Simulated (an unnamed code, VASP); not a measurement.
Li: VASP beside the unnamed code

INCAR

```
ALGO = Fast ; EDIFF = 1E-7
EDIFFG = -0.01 ; ENCUT = 600
GGA = PE ; IBRION = 2
ISIF = 3 ; ISMEAR = 0
LASPH = T ; LCHARG = F
LREAL = F ; LWAVE = F
NELM = 100 ; NSW = 80
PREC = Accurate ; SIGMA = 0.1
```

KPOINTS

```
k-points
0
Gamma
  16 16 16
```

Contents of POSCAR:

```
Li
1.0
   -1.9604510765      1.9604510765      1.9604510765
    1.9604510765     -1.9604510765      1.9604510765
    1.9604510765      1.9604510765     -1.9604510765
Li
1
Direct
    0.0000000000      0.0000000000      0.0000000000
```

Input for the unnamed code:

```yaml
crystal:
  lattice:
    - [-1.9604510765, 1.9604510765, 1.9604510765]
    - [1.9604510765, -1.9604510765, 1.9604510765]
    - [1.9604510765, 1.9604510765, -1.9604510765]
  atoms:
    - { symbol: Li, position: [0.0, 0.0, 0.0] }
basis:
  ecutwfc: 420
kpoints:
  mp_grid: { grid: [16, 16, 16] }
hamiltonian:
  xc: pbe
scf:
  occupations: { method: gaussian, width: 0.1 }
output:
  forces: true
  stress: true
  eigenvalues: true
relax:
  adjacent_minimum: "off"
  f_tol: 0.01
  max_steps: 60
  cell: { stress_tol: 0.1 }
```

Alike in both runs: task relaxation of cell and atoms; functional PBE; k mesh 16 × 16 × 16; occupations gaussian, width 0.1 eV; no spin polarisation.

|  | VASP | unnamed code |
| --- | --- | --- |
| version | VASP 6.6.1 | unnamed code |
| potentials or method | VASP PAW PBE potentials, release 64 (Li_sv) | scalar-relativistic, plane waves, PAW |
| plane-wave cutoff (eV) | 600 | 420 |
| valence electrons in the cell | 3 | 3 |

|  | VASP | unnamed code | unnamed code less VASP |
| --- | --- | --- | --- |
| gap on the k mesh at the Fermi level, each at its own relaxed structure (eV) | none | none | - |
| relaxed volume (Å³/atom) | 20.17 | 20.37 | +0.204 |
| relaxed cell length with the largest relative difference (Å) | 2.970 | 2.980 | +0.0100 |
| energy change over the relaxation (meV/atom) | -124 | -116 | +7.2 |

A gap of «none» marks a metal or a gap that the smearing closes.

Caveats: the cutoff is under 1.25 times the usual one of these potentials, so pressure, stress and relaxed cells hold a basis-set (Pulay) error (VASP); the volume moved by over 15 %.

How long it took:

- unnamed code: 15 s of wall time on 1 thread of an AMD EPYC 7R43 (Zen 3), started by `dft run input.yaml --threads 1 --pin off --max-ram 2560MiB --backend cpu --events-out ev --progress --plain --runs-dir out`.

Each time is that of a single run on a host shared with other jobs, which can slow it. The unnamed code's time covers its whole relaxation, of 6 steps. The unnamed code was a development build. These times show the scale of the cost.
